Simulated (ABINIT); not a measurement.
TiSe2:

```xyz
3
Lattice="3.5360 0.0000 0.0000 -1.7680 3.0623 0.0000 0.0000 0.0000 6.0040" Properties=species:S:1:pos:R:3 pbc="T T T"
Se    1.7680    1.0208    4.4718
Se    0.0000    2.0415    1.5322
Ti    0.0000    0.0000    0.0000
```

Base run:

- Program: ABINIT 10.8.3 (patched build)
- Functional: PBEsol
- Potentials or basis: PseudoDojo NC SR PBEsol v0.4.1 standard
- Cutoff: 1170 eV
- k mesh: 7 × 7 × 4
- Occupations: fermi-dirac, width 0.05 eV
- Spin: no spin polarisation

Its results: band gap on the k mesh none (metal or under the smearing width); pressure -2.4 GPa; largest force 0.089 eV/Å.

The run is repeated on the same cell with these changes: functional from PBEsol to LDA; potentials or basis from PseudoDojo NC SR PBEsol v0.4.1 standard to PseudoDojo NC SR LDA v0.4.1 standard; cutoff from 1170 eV to 1061 eV. What comes out?

Band gap on the k mesh none (metal or under the smearing width); pressure -5.3 GPa; largest force 0.272 eV/Å.

Caveats: this functional lacks dispersion, which binds the layers, so the pressure and a relaxed spacing across them are unreliable (some runs).

Wall time of the runs with 3 atoms in the input: LDA single point, 2.7 min; PBEsol single point, 3.3 min. They ran on one thread of Arm Neoverse V1. Launch command: `abinit run.abi > log 2>&1`. This isn't a like-for-like benchmark. The hosts were shared, so the times are rough.
